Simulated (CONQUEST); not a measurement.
**Sn under changes of volume**

One of the cells (33.803 Å³/atom); the others are scaled copies at fixed shape and fractional positions:

```xyz
4
Lattice="4.5726 0.0000 0.0000 0.0000 4.5726 0.0000 0.0000 0.0000 6.4667" Properties=species:S:1:pos:R:3 pbc="T T T"
Sn    0.0000    2.2863    1.6167
Sn    2.2863    0.0000    4.8500
Sn    0.0000    0.0000    3.2333
Sn    2.2863    2.2863    0.0000
```

This isn't the form of Sn at room conditions, which is tetragonal (white tin).

* Program: CONQUEST 1.3
* Functional: PBE
* Potentials or basis: PseudoDojo NC PBE, SZ, grid of 48 × 48 × 64 points
* k mesh: 6 × 6 × 4
* Occupations: fermi-dirac, width 0.05 eV
* Spin: no spin polarisation

| volume (Å³/atom) | energy over the lowest point (meV/atom) | pressure (GPa) |
| --- | --- | --- |
| 31.775 | 158.11 | 9.9 |
| 32.451 | 118.95 | 8.7 |
| 33.127 | 84.98 | 7.3 |
| 33.803 | ? | ? |
| 34.479 | 33.79 | 4.9 |
| 35.155 | 15.03 | 4.0 |
| 35.831 | 0.00 | 3.1 |

Question: What does the run at 33.803 Å³/atom give?

Answer: Energy over the lowest point 56.60 meV/atom; pressure 6.1 GPa.

Worked out: A Birch-Murnaghan fit of order 3 (a polynomial in V^(-2/3)) to the other rows has no minimum within the range. It gives 57.06 meV/atom at 33.803 Å³/atom, against the run's 56.60, and -dE/dV = 6.1 GPa, against 6.1.

Energies are extrapolated to zero smearing.

Caveats: the atomic basis is small; the basis of atomic orbitals isn't converged, which shifts pressures, moduli and gaps; the run breaks the cell's symmetry a little.

Run times: 7 timed runs behind this (PBE equation of state) took 12 to 15 s of wall time each (median 14 s), on one thread of Intel Xeon Platinum 8581C (Emerald Rapids). Launch command: `Conquest`. The hosts were shared with other jobs.
